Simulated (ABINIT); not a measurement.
Runs of ABINIT 10.8.3 (patched build) on GaAs. It takes space group Pmm2 (No. 25, orthorhombic). Conventional cell: a = 2.675 Å, b = 5.269 Å, c = 2.822 Å, α = 90.00°, β = 90.00°, γ = 90.00°. Around As (site symmetry mm2) lie 4 As at 2.68 to 2.82 Å and 2 Ga at 2.82 Å. Ga (site symmetry mm2) has 4 Ga at 2.68 to 2.82 Å and 2 As at 2.82 Å as nearest neighbours. Measurements of this composition are mostly on another form, of space group No. 216.

```csv
level,gap on the mesh (eV),pressure (GPa),largest force (eV/Å)
r2SCAN,none,-2.3,0.14
WC,none,-3.1,0.07
PBEsol,none,-3.5,0.07
SCAN,none,(a),0.13
LDA,none,-5.1,0.10
AM05,none,-3.8,(b)
RPBE,none,1.7,0.05
revPBE,none,1.2,0.05
```

Alike in all rows: task single point; potentials or basis JTH PAW PBE v2.0; no spin polarisation; cell as given; k mesh 10 × 5 × 9; cutoff (eV) 544; smearing fermi-dirac 0.05 eV.

Question: Fill in the values left out.

Answer: (a) -3.4; (b) 0.06.

Caveats: the PAW data sets were made with another functional, which shifts forces and pressure a little.

A k mesh can miss the band edges, and the runs leave out spin-orbit coupling on As, Ga.

A gap of «none» marks a metal or a gap under the smearing width.

Runs at the PBE level aren't shown here.

Run times: 8 timed runs behind this (inputs of 2 atoms) took 55 s to 3.8 min of wall time each (median 60 s), on one thread of Arm Neoverse V1. Among them: LDA single point, 55 s; revPBE single point, 56 s; PBEsol single point, 64 s; SCAN single point, 3.8 min. The times give a sense of scale, and aren't a controlled comparison. The hosts were shared with other jobs.
